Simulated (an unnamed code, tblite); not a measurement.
AlTlSe$_{2}$: GFN2-xTB, run from Python

These are simulated results from tblite 0.8.0, not measurements. The cell began as a measured structure and was relaxed with r2SCAN+rVV10 in plane waves (unnamed code). All runs are without spin polarisation.

It is tetragonal, I4/mcm (No. 140); conventional cell a = 8.072 Å, c = 6.350 Å, 25.86 Å³ an atom. Around Al lie 4 Se at 2.41 Å; around Tl lie 2 Tl at 3.18 Å and 8 Se at 3.43 Å; around Se lie 2 Al at 2.41 Å and 4 Tl at 3.43 Å.

tblite solves periodic systems at the zone centre alone, so the script builds a cluster of 1×1×2 conventional cells (32 atoms), which folds in a coarse mesh of k points.

Input script:

```python
import json
from ase import Atoms
from ase.build import make_supercell
from ase.units import Bohr, GPa, Hartree
from tblite.interface import Calculator

atoms = Atoms(['Al', 'Al', 'Tl', 'Tl', 'Se', 'Se', 'Se', 'Se'],
              cell=[[-4.03602877, 4.03602877, 3.17516163], [4.03602877, -4.03602877, 3.17516163], [4.03602877, 4.03602877, -3.17516163]],
              scaled_positions=[[0.75, 0.25, 0.5], [0.25, 0.75, 0.5], [0.25, 0.25, 0.0], [0.75, 0.75, 0.0], [0.659327815, 0.159327815, 0.818655629], [0.159327815, 0.340672185, 0.5], [0.340672185, 0.840672185, 0.181344371], [0.840672185, 0.659327815, 0.5]],
              pbc=True)
cluster = make_supercell(atoms, [[0, 1, 1], [1, 0, 1], [2, 2, 0]])
calc = Calculator('GFN2-xTB', cluster.numbers, cluster.positions / Bohr, lattice=cluster.cell[:] / Bohr, periodic=cluster.pbc)
calc.set('temperature', 0.02 / Hartree)
calc.set('max-iter', 150)
res = calc.singlepoint()
levels = res.get('orbital-energies') * Hartree
nv = round(res.get('orbital-occupations').sum() / 2)
cells = len(cluster) // len(atoms)
out = {'energy_per_cell': res.get('energy') * Hartree / cells, 'homo': levels[nv - 1], 'lumo': levels[nv],
       'stress': (-res.get('virial') * Hartree / cluster.get_volume() / GPa).tolist(), 'charges': res.get('charges')[:len(atoms)].tolist(), 'electrons': 2 * nv / cells}
json.dump(out, open('results.json', 'w'))
for key, value in out.items():
    print(key, value)
```

Command: `python run.py`.

What it printed:

```
------------------------------------------------------------
  cycle        total energy    energy error   density error
------------------------------------------------------------
      1     -72.16117968218  -7.2366476E+01   3.4088209E-01
      2     -72.34815813679  -1.8697845E-01   2.3720411E-01
      3     -71.97097623255   3.7718190E-01   1.6746306E-01
      4     -73.69097408717  -1.7199979E+00   1.1108511E-01
      5     -73.86581169145  -1.7483760E-01   7.2810687E-02
      6     -73.93896424464  -7.3152553E-02   2.9044255E-02
      7     -73.96141450599  -2.2450261E-02   2.2683541E-02
      8     -73.96606596184  -4.6514558E-03   5.2940483E-03
      9     -73.96617358493  -1.0762309E-04   3.7530418E-03
     10     -73.96627753854  -1.0395361E-04   2.0094730E-03
     11     -73.96630843453  -3.0895994E-05   5.0193774E-04
     12     -73.96631110749  -2.6729562E-06   2.3388343E-04
     13     -73.96631242551  -1.3180239E-06   5.6035531E-05
     14     -73.96631251236  -8.6847692E-08   1.9485952E-05
------------------------------------------------------------

energy_per_cell -503.18147064321863
homo -10.617928688906538
lumo -8.214112720579799
stress [[0.7193766315946473, -7.692900479458909e-06, 2.0329529127445688e-06], [-7.692900479415507e-06, 0.7193766081093595, 2.657235045731099e-06], [2.032952912590214e-06, 2.657235045181062e-06, 1.2665604686947471]]
charges [0.5055194404756982, 0.5055168206358639, 0.15317272501822587, 0.1531466735685033, -0.32935264637841977, -0.32936009914614844, -0.32934449768322743, -0.3293793881835973]
electrons 36.0
```

The cycle table is in hartree for the whole cluster, and the lines after it are in eV (the energy for one cell). The printed stress is in GPa and positive in compression, and the pressure is its mean diagonal.

GFN2-xTB gives a gap of 2.40 eV. On the same cell, plane-wave PBE (unnamed code, 6×6×6 k points and the special points) gives a gap of 0.49 eV and r2SCAN a gap of 0.84 eV; on shared hosts these took about 22 and 51 core-seconds on the 8-atom cell. Spin-orbit coupling, left out in all these runs, can cut or reorder the gap by tenths of an eV, up to about 1 eV with Pb or Bi. xTB was fitted to molecules, so gaps, charges and pressures of solids can be far off, and the gap also depends on the size of the cluster.

The same script was run on cells scaled at fixed shape and fractional coordinates:

| volume (Å³/atom) | energy (meV/atom) | pressure (GPa, positive in compression) | gap (eV) |
| --- | --- | --- | --- |
| 22.76 | 113.5 | 12.01 | 2.83 |
| 24.31 | 29.8 | 5.52 | 2.63 |
| 25.86 | 0.0 | 0.90 | 2.40 |
| 27.41 | 7.4 | -2.24 | 2.18 |
| 28.96 | 36.0 | -3.40 | 1.90 |


xTB was fitted mostly to molecules, and a small cluster samples few k points, so gaps, pressures and kinks along a curve can be far from a solid's.

Spin-orbit coupling is left out; in compounds of Pb, Bi, Tl or Hg it can lower a gap by up to about 1 eV, split its edges or invert the bands.
